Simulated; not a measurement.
A calculation with the program of V (native input, structure typed inline):

The input input.yaml:

```yaml
crystal:
  lattice:
    - [-1.51435, 1.51435, 1.51435]
    - [1.51435, -1.51435, 1.51435]
    - [1.51435, 1.51435, -1.51435]
  atoms:
    - { symbol: V, position: [0.0, 0.0, 0.0], spin: 2.0 }
hamiltonian:
  xc: pbesol
  pseudopotentials: { kind: paw, partial_waves: polarizable }
  dispersion: d4
  hubbard: { sites: [{ species: V, l: d, u_eff: 7.0 }], double_counting: fll }
magnetization:
  spin_polarized: true
kpoints:
  mp_grid: { grid: [12, 12, 12] }
scf:
  occupations: { method: gaussian, width: 0.05 }
output:
  forces: true
  stress: true
  eigenvalues: true
  xc_energy_on_converged_density: [lda, pbe, rpbe, revpbe, blyp, r2scan]
```

Potentials or basis: built-in PAW polarizable.

Command:

```console
$ dft run input.yaml --threads 2 --pin off --max-ram 5120MiB --backend cpu --events-out ev --progress --plain --runs-dir out
```

Question: Write the same calculation in another form: ASE script, structure from a CIF.

Answer: As run:

Contents of run.py:

```python
import json

import ase.io
import numpy as np
import spglib

import dft as az

atoms = ase.io.read("V.cif")
cell, frac, numbers = spglib.find_primitive((atoms.cell[:], atoms.get_scaled_positions(), atoms.numbers), symprec=1e-5)
atoms = ase.Atoms(numbers, cell=cell, scaled_positions=frac, pbc=True)
atoms.set_initial_magnetic_moments([2.0])

calculation = (
    az.Crystal.from_ase(atoms)
    .calculation()
    .kpoints(12, 12, 12)
    .functional("pbesol", dispersion="d4")
    .pseudopotentials(kind="paw", partial_waves="polarizable")
    .hubbard(double_counting="fll")
    .hubbard("V", "d", u_eff=7.0)
    .spin("collinear")
    .occupations(method="gaussian", width=0.05)
    .xc_energy_on_converged_density(("lda", "pbe", "rpbe", "revpbe", "blyp", "r2scan"))
    .forces()
    .stress()
    .band_table(publish=True)
)
outcome = calculation.run(threads=2, events_out="events.jsonl")

report = outcome.report
for line in open("events.jsonl"):
    event = json.loads(line)
    if event["event"] == "scf_iter":
        d = event["data"]
        print(f"SCF {d['iter']:3d}  HF = {d['harris_foulkes_ev']:.6f} eV  dr2 = {d['dr2_ev']:.2e} eV")
    elif event["event"] in ("relax_step", "md_step"):
        d = event["data"]
        print(f"{event['event']} {d['step']:3d}  E = {d['lagrangian_ev']:.6f} eV")
np.set_printoptions(precision=5, suppress=True, linewidth=110)
print("converged:", report["converged"], "after", report["n_iterations"], "iterations")
print(f"free energy {report['free_energy_ev']:.6f} eV, Fermi level {report['fermi_energy_ev']:.4f} eV")
for key in ("band_edges_ev", "magnetization_mub", "site_moments_mub", "site_moments_nc_mub", "forces_ev_ang",
                "stress_gpa"):
    if report.get(key) is not None:
        print(key, np.array(report[key]), sep="\n")
```

Contents of V.cif:

```cif
data_V
_cell_length_a 3.02870000
_cell_length_b 3.02870000
_cell_length_c 3.02870000
_cell_angle_alpha 90.00000000
_cell_angle_beta 90.00000000
_cell_angle_gamma 90.00000000
_space_group_name_H-M_alt 'Im-3m'
_space_group_name_Hall '-I 4 2 3'
_space_group_IT_number 229
loop_
_space_group_symop_operation_xyz
'x,y,z'
'-x,-y,-z'
'-y,x,z'
'y,-x,-z'
'-x,-y,z'
'x,y,-z'
'y,-x,z'
'-y,x,-z'
'x,-y,-z'
'-x,y,z'
'-y,-x,-z'
'y,x,z'
'-x,y,-z'
'x,-y,z'
'y,x,-z'
'-y,-x,z'
'z,x,y'
'-z,-x,-y'
'z,-y,x'
'-z,y,-x'
'z,-x,-y'
'-z,x,y'
'z,y,-x'
'-z,-y,x'
'-z,x,-y'
'z,-x,y'
'-z,-y,-x'
'z,y,x'
'-z,-x,y'
'z,x,-y'
'-z,y,x'
'z,-y,-x'
'y,z,x'
'-y,-z,-x'
'x,z,-y'
'-x,-z,y'
'-y,z,-x'
'y,-z,x'
'-x,z,y'
'x,-z,-y'
'-y,-z,x'
'y,z,-x'
'-x,-z,-y'
'x,z,y'
'y,-z,-x'
'-y,z,x'
'x,-z,y'
'-x,z,-y'
'x+1/2,y+1/2,z+1/2'
'-x+1/2,-y+1/2,-z+1/2'
'-y+1/2,x+1/2,z+1/2'
'y+1/2,-x+1/2,-z+1/2'
'-x+1/2,-y+1/2,z+1/2'
'x+1/2,y+1/2,-z+1/2'
'y+1/2,-x+1/2,z+1/2'
'-y+1/2,x+1/2,-z+1/2'
'x+1/2,-y+1/2,-z+1/2'
'-x+1/2,y+1/2,z+1/2'
'-y+1/2,-x+1/2,-z+1/2'
'y+1/2,x+1/2,z+1/2'
'-x+1/2,y+1/2,-z+1/2'
'x+1/2,-y+1/2,z+1/2'
'y+1/2,x+1/2,-z+1/2'
'-y+1/2,-x+1/2,z+1/2'
'z+1/2,x+1/2,y+1/2'
'-z+1/2,-x+1/2,-y+1/2'
'z+1/2,-y+1/2,x+1/2'
'-z+1/2,y+1/2,-x+1/2'
'z+1/2,-x+1/2,-y+1/2'
'-z+1/2,x+1/2,y+1/2'
'z+1/2,y+1/2,-x+1/2'
'-z+1/2,-y+1/2,x+1/2'
'-z+1/2,x+1/2,-y+1/2'
'z+1/2,-x+1/2,y+1/2'
'-z+1/2,-y+1/2,-x+1/2'
'z+1/2,y+1/2,x+1/2'
'-z+1/2,-x+1/2,y+1/2'
'z+1/2,x+1/2,-y+1/2'
'-z+1/2,y+1/2,x+1/2'
'z+1/2,-y+1/2,-x+1/2'
'y+1/2,z+1/2,x+1/2'
'-y+1/2,-z+1/2,-x+1/2'
'x+1/2,z+1/2,-y+1/2'
'-x+1/2,-z+1/2,y+1/2'
'-y+1/2,z+1/2,-x+1/2'
'y+1/2,-z+1/2,x+1/2'
'-x+1/2,z+1/2,y+1/2'
'x+1/2,-z+1/2,-y+1/2'
'-y+1/2,-z+1/2,x+1/2'
'y+1/2,z+1/2,-x+1/2'
'-x+1/2,-z+1/2,-y+1/2'
'x+1/2,z+1/2,y+1/2'
'y+1/2,-z+1/2,-x+1/2'
'-y+1/2,z+1/2,x+1/2'
'x+1/2,-z+1/2,y+1/2'
'-x+1/2,z+1/2,-y+1/2'
loop_
_atom_site_label
_atom_site_type_symbol
_atom_site_symmetry_multiplicity
_atom_site_Wyckoff_symbol
_atom_site_fract_x
_atom_site_fract_y
_atom_site_fract_z
_atom_site_occupancy
V1 V 2 a 0.0000000000 0.0000000000 0.0000000000 1
```

Potentials or basis: built-in PAW polarizable.

Command:

```bash
$ python run.py
```

Both were run:

|  | native input, structure typed inline | ASE script, structure from a CIF |
| --- | --- | --- |
| Pressure | 61.2 GPa | 61.2 GPa |
| Band gap on the k mesh | none (metal or under the smearing width) | none (metal or under the smearing width) |
| Net moment | 2.78 μB per cell | 2.78 μB per cell |
| Absolute moment | 2.78 μB per cell | 2.78 μB per cell |
| Site moments | V +2.40 μB | V +2.40 μB |

Keys that steer only the numerical path or the files written may differ.

Caveat: the magnetic or orbital state may not be the lowest; the pressure on the cell as given is tens of GPa; pairwise dispersion overbinds metals, which lowers pressure and volume; the U is typed as a test and isn't derived for this compound.

Run times: two timed runs behind this took 15 s of wall time each, on 2 threads of Arm Neoverse V2. The hosts were shared, and the program was a development build.
